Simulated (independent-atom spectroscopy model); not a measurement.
**Microprobe k-ratios of MgAl₂H₈**

Material: MgAl₂H₈, density 1.001 g/cm³ (from a DFT-relaxed cell). Simulated microprobe data: single-scattering Monte Carlo (8000 tracks, Dirac elastic cross sections, Joy-Luo stopping), k-ratios against notional pure-element standards, absorption on the way out, no fluorescence or Coster-Kronig feeding. H to Be give no line.

Beam 15 keV at normal incidence, take-off angle 40°.

```tsv
line	mass share (%)	k-ratio	k / mass fraction	escaping fraction	mean depth (nm)
Mg Kα	28.2	0.250	0.89	0.87	1700
Al Kα	62.5	0.420	0.67	0.70	1700
```

Run: 0.53 s of CPU time on 1 thread of Intel(R) Xeon(R) Processor @ 2.60GHz (shared host), peak memory 0.87 GiB. The time includes the standards where they had not yet been cached.
